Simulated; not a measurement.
MnTlCl3:

```
Tl Mn Cl
1.0
     5.06927    0.00000    0.00000
     0.00000    5.06927    0.00000
     0.00000    0.00000    5.06927
Tl Mn Cl
1 1 3
Direct
  0.00000 0.00000 0.00000
  0.50000 0.50000 0.50000
  0.50000 0.00000 0.50000
  0.50000 0.50000 0.00000
  0.00000 0.50000 0.50000
```

The cell comes from a database or a generator and needn't be the stable form of this composition.

Base run:

* Program: an electronic-structure code
* Functional: PBE
* Potentials or basis: built-in PAW
* Cutoff: 420 eV (not typed: the program's choice for these potentials)
* k mesh: 5 × 5 × 5
* Occupations: fermi-dirac, width 0.05 eV
* Spin: collinear spin, ferromagnetic start
* Starting moments: [0.0, 8.0, 0.0, 0.0, 0.0] μB
* Fixed moment: 8 μB

Its results: pressure 2.4 GPa; site moments Tl +0.87; Mn +4.47; Cl +0.42 μB.

Q: The run is repeated on the same cell with these changes: fixed moment from 8 μB to 6 μB; moments at the start from [0.0, 8.0, 0.0, 0.0, 0.0] to [0.0, 6.0, 0.0, 0.0, 0.0]. What comes out?

A: Pressure 1.4 GPa; site moments Tl +0.18; Mn +4.43; Cl +0.21 μB.

Caveats: the total moment is fixed, so each spin has its own Fermi level; a cell with one magnetic atom can't hold antiferromagnetic order, which such compounds often take; the thresholds are loose for stress.

Of two timed runs behind this (PBE single point; inputs of 5 atoms), the shorter needed 3.4 s of wall time and the longer 4.2 s, on 2 threads of Arm Neoverse V2. Launch command: `dft run input.yaml --threads 2 --pin off --max-ram 5632MiB --backend cpu --events-out ev --progress --plain --runs-dir out`. The hosts were shared, so the times are rough. The program was a development build.
